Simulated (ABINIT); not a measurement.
The system is TlCl.

```
Tl Cl
1.0
     3.83400    0.00000    0.00000
     0.00000    3.83400    0.00000
     0.00000    0.00000    3.83400
Tl Cl
1 1
Direct
  0.00000 0.00000 0.00000
  0.50000 0.50000 0.50000
```

Base run:

| Property | Result |
| --- | --- |
| Program | ABINIT 10.8.3 (patched build) |
| Functional | AM05 |
| Potentials or basis | JTH PAW PBE v2.0 |
| Cutoff | 680 eV |
| k mesh | 7 × 7 × 7 |
| Occupations | fermi-dirac, width 0.05 eV |
| Spin | no spin polarisation |

Its results: pressure -0.6 GPa.

Task: The run is repeated on the same cell with these changes: functional from AM05 to PBEsol; k mesh from 7 × 7 × 7 to 4 × 4 × 4. What comes out?

Result: Pressure -1.6 GPa.

Several settings changed at once, so the effect can't be laid on one alone.

Caveats: the PAW data sets were made with another functional, which shifts forces and pressure a little.

Wall-clock times with 2 atoms in the input: PBEsol single point, 16 s; AM05 band structure, 68 s. They ran on one thread of Intel Xeon Platinum 8488C (Sapphire Rapids). Each time covers all that its run computed. The hosts were shared, so the times are rough.
